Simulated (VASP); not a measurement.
A calculation with VASP 6.6.1 of K2PdBr4 (native input, structure from a POSCAR):

Contents of INCAR:

```
  PREC = Accurate
  ENCUT = 550
  EDIFF = 1E-6
  ISMEAR = 0
  SIGMA = 0.02
  LREAL = F
  LASPH = T
  NELM = 60
  ALGO = Fast
  ISIF = 2
  LWAVE = F
  LCHARG = F
  GGA = PS
```

KPOINTS

```
Automatic mesh
0
Gamma
  4 4 6
```

File POSCAR:

```
K2PdBr4
1.0
    7.4090000000      0.0000000000      0.0000000000
    0.0000000000      7.4090000000      0.0000000000
    0.0000000000      0.0000000000      4.3090000000
Pd Br K
1 4 2
Direct
    0.0000000000      0.0000000000      0.0000000000
    0.2332300000      0.7667700000      0.0000000000
    0.7667700000      0.7667700000      0.0000000000
    0.7667700000      0.2332300000      0.0000000000
    0.2332300000      0.2332300000      0.0000000000
    0.0000000000      0.5000000000      0.5000000000
    0.5000000000      0.0000000000      0.5000000000
```

Potentials or basis: VASP PAW PBE potentials, release 64 (Pd_GW, Br_GW, K_sv_GW).

Run with:

```bash
$ cat potpaw_PBE.64/Pd_GW/POTCAR potpaw_PBE.64/Br_GW/POTCAR potpaw_PBE.64/K_sv_GW/POTCAR > POTCAR
$ mpirun -np 1 vasp_std > vasp.out
```

**Question.** Write the same calculation in another form: ASE script, structure typed inline.

**Answer.** As run:

The input run.py:

```python
from ase import Atoms
from ase.calculators.vasp import Vasp
from ase.dft.bandgap import bandgap

atoms = Atoms(
    ['Pd', 'Br', 'Br', 'Br', 'Br', 'K', 'K'],
    cell=[[7.409, 0.0, 0.0], [0.0, 7.409, 0.0], [0.0, 0.0, 4.309]],
    scaled_positions=[[0.0, 0.0, 0.0], [0.23323, 0.76677, 0.0], [0.76677, 0.76677, 0.0], [0.76677, 0.23323, 0.0], [0.23323, 0.23323, 0.0], [0.0, 0.5, 0.5], [0.5, 0.0, 0.5]],
    pbc=True,
)
calc = Vasp(
    directory='calc',
    xc='pbesol',
    pp='PBE',
    setups={'base': 'minimal', 'Pd': '_GW', 'Br': '_GW', 'K': '_sv_GW'},
    prec='Accurate',
    encut=550,
    ediff=1e-06,
    ismear=0,
    sigma=0.02,
    lreal=False,
    lasph=True,
    nelm=100,
    algo='Fast',
    isif=2,
    lwave=False,
    lcharg=False,
    kpts=[4, 4, 6],
    gamma=True,
    nbands=37,
)
atoms.calc = calc

print('energy (eV):', atoms.get_potential_energy())
print('free energy (eV):', atoms.get_potential_energy(force_consistent=True))
print('forces (eV/A):')
print(atoms.get_forces())
print('stress (eV/A^3, Voigt):', atoms.get_stress())
print('Fermi level (eV):', calc.get_fermi_level())
gap, top, bottom = bandgap(calc)
print('band gap (eV):', gap, 'from (spin, k, band)', top, 'to', bottom)
```

Potentials or basis: VASP PAW PBE potentials, release 64 (Pd_GW, Br_GW, K_sv_GW).

Command:

```console
$ python run.py
```

Both were run:

|  | native input, structure from a POSCAR | ASE script, structure typed inline |
| --- | --- | --- |
| Pressure | -0.5 GPa | -0.5 GPa |
| Largest force | 0.115 eV/Å | 0.116 eV/Å |
| Band gap on the k mesh | 1.12 eV, indirect (least direct gap 1.15 eV) | 1.12 eV, indirect (least direct gap 1.15 eV) |

Keys that steer only the numerical path or the files written may differ.

Caveat: the PAW data sets were made with another functional, which shifts forces and pressure a little.

Cost: of two timed runs behind this (PBEsol single point; inputs of 7 atoms), the shorter took 6.1 min of wall time and the longer 9.7 min, on one MPI rank of AMD EPYC 7R43 (Zen 3). The hosts were shared, so the times are rough.
